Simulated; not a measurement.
**CdAu: do energies and stresses tell the same story?**

These are results of an electronic-structure code, DFT r2SCAN, scalar-relativistic, plane waves, PAW, not measurements.

Plane waves to 500 eV, a k mesh through Γ of 12×12×12 on the computed 2-atom cell and Gaussian smearing (0.10 eV); no spin polarisation.

Relaxed cell: Pm-3m, a = 3.353 Å, b = 3.353 Å, c = 3.353 Å, α = 90.00°, β = 90.00°, γ = 90.00°, 2 atoms in the primitive cell.

Energies at zero smearing and pressures from the stress tensor, at volumes with shape and atoms relaxed:
```tsv
V (Å³/atom)	E − E(first) (meV/atom)	P (GPa)
16.580	0.00	19.27
17.145	-56.34	12.90
17.711	-92.27	7.69
18.276	-111.49	3.43
18.841	-117.16	-0.03
19.406	-111.90	-2.85
19.971	-97.69	-5.16
20.725	-67.51	-7.58
```

Problem. Check P = −dE/dV between neighbouring volumes, and get the bulk modulus from the pressures alone.

Solution. With 1 eV/Å³ = 160.2 GPa:
```csv
middle V (Å³/atom),−ΔE/ΔV (GPa),mean P (GPa)
16.863,15.970,16.089
17.428,10.184,10.295
17.993,5.449,5.558
18.558,1.608,1.697
19.124,-1.491,-1.444
19.689,-4.030,-4.005
20.348,-6.415,-6.370
```

The two differ by 0.12 GPa at most. The mean of two end pressures misses the average over a step by about ΔV² P″/12, up to 0.10 GPa here; with that taken off 0.04 GPa remains. The stress is the derivative of the free energy, not of the energy at zero smearing, and with free energies 0.00 GPa remains. Around V = 18.841 Å³/atom, the two neighbours give B = −V ΔP/ΔV = 18.841 × 6.28 / 1.130 = 104.7 GPa, against B0 = 104.2 GPa from the Birch–Murnaghan fit of the energies.

Spin–orbit coupling is left out, which can shift energies with elements as heavy as these.

Wall-clock times with 2 atoms in the input, where recorded: r2SCAN single point (8 runs), 6.5 to 33 s each; r2SCAN cell relaxation, 39 s. They ran on one thread of Arm Neoverse V2. Launch command: `dft run input.yaml --threads 1 --pin off --max-ram 2560MiB --backend cpu --events-out ev --progress --plain --runs-dir out`. This isn't a like-for-like benchmark. The hosts were shared with other jobs. The program was a development build.
